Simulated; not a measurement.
# SrAsPt: the effect of target pressure

SrAsPt:

```
Pt Sr As
1.0
     4.25751    0.00000    0.00000
    -2.12876    3.68712    0.00000
     0.00000    0.00000    9.06350
Pt Sr As
2 2 2
Direct
  0.66667 0.33333 0.75000
  0.33333 0.66667 0.25000
  0.00000 0.00000 0.00000
  0.00000 0.00000 0.50000
  0.66667 0.33333 0.25000
  0.33333 0.66667 0.75000
```

The cell is a database's computed one.

Alike in all runs:

```yaml
Program: an electronic-structure code
Task: relaxation of cell and atoms
Functional: r2SCAN
Potentials_or_basis: built-in PAW
Cutoff: "500 eV (not typed: the program's choice for these potentials)"
k_mesh: 7 × 7 × 3
Occupations: fermi-dirac, width 0.05 eV
Spin: no spin polarisation
```

Each run relaxes the cell or the atoms first.

```tsv
target pressure	relaxed volume (Å³/atom)
0 GPa	23.69
2 GPa	23.10
5 GPa	22.32
10 GPa	?
20 GPa	19.63
30 GPa	18.32
```

Question: What does the run with target pressure 10 GPa give?

Answer: Relaxed volume 21.25 Å³/atom.

Worked out: In Murnaghan's law V^(-B') rises as a straight line in P. The other rows fit best with B' = 2.8, V0 = 23.67 Å³/atom and B0 = 80 GPa, which gives 21.27 Å³/atom at 10 GPa, against the run's 21.25.

Caveats: the plane-wave basis is chosen anew once the cell has moved, so the energies of steps on either side of that aren't comparable; the PAW data sets come from PBE, with cores solved anew for the run's functional, which leaves a small shift of forces and pressure; the volume moved by over 15 % (some runs).

Cost: 6 timed runs behind this (r2SCAN cell relaxation; inputs of 6 atoms) needed 31 to 85 s of wall time each (median 54 s), on 2 threads of Arm Neoverse V2. Launch command: `dft run input.yaml --threads 2 --pin off --max-ram 5632MiB --backend cpu --events-out ev --progress --plain --runs-dir out`. The hosts were shared, and the program was a development build.
